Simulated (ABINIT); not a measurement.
Wanted: the native input for an ABINIT 10.8.3 (patched build) run.

```yaml
Task: equation of state
Functional: revPBE
Dispersion: D3(BJ)
Potentials_or_basis: JTH PAW PBE v2.0
Cutoff: 544 eV
k_mesh: 8 × 8 × 8
Occupations: fermi-dirac, width 0.05 eV
Spin: no spin polarisation
Fine-grid_cutoff: 1088.46 eV
Exchange_and_correlation_inside_the_PAW_spheres: full angular mesh (pawxcdev 0, this build's default; the released program takes 1)
```

Crystal: AlAs.

```
As Al
1.0
     0.00000    2.83040    2.83040
     2.83040    0.00000    2.83040
     2.83040    2.83040    0.00000
As Al
1 1
Direct
  0.75000 0.75000 0.75000
  0.00000 0.00000 0.00000
```

These files were run (other wordings do the same):

run.abi

```
ndtset 7
getwfk -1
scalecart1 3*0.9795861087
scalecart2 3*0.9864848297
scalecart3 3*0.9932883884
scalecart4 3*1.0000000000
scalecart5 3*1.0066227096
scalecart6 3*1.0131594038
scalecart7 3*1.0196128224

pp_dirpath "./"
pseudos "As.GGA_PBE-JTH.xml, Al.GGA_PBE-JTH.xml"

acell 7.5641769609 7.5641769609 7.5641769609
rprim
     0.0000000000     0.7071067812     0.7071067812
     0.7071067812     0.0000000000     0.7071067812
     0.7071067812     0.7071067812     0.0000000000
ntypat 2
znucl 33 13
natom 2
typat 1 2
xred
     0.7500000000     0.7500000000     0.7500000000
     0.0000000000     0.0000000000     0.0000000000

ecut 20.0
pawecutdg 40.0

kptopt 1
ngkpt 8 8 8
nshiftk 1
shiftk 0.0 0.0 0.0

ixc 14
vdw_xc 7

nband 13
occopt 3
tsmear 0.00183747

nstep 100
tolvrs 1.0e-9

iomode 3
prtwf 1
prtden 0
prteig 0
prtebands 0
```

Potentials or basis: JTH PAW PBE v2.0.

Run with:

```bash
$ abinit run.abi > log 2>&1
```

Results of the run:

The equilibrium volume is 22.34 Å³/atom. The bulk modulus is 76 GPa and the pressure derivative of the bulk modulus is 4.3.

Caveat: pressures at fixed basis lie under the slope of the energies; the PAW data sets were made with another functional, which shifts forces and pressure a little.

Wall time 53 s on 1 thread of AMD EPYC 9R45 96-Core Processor (Zen 5) (shared host), peak memory 0.15 GiB.
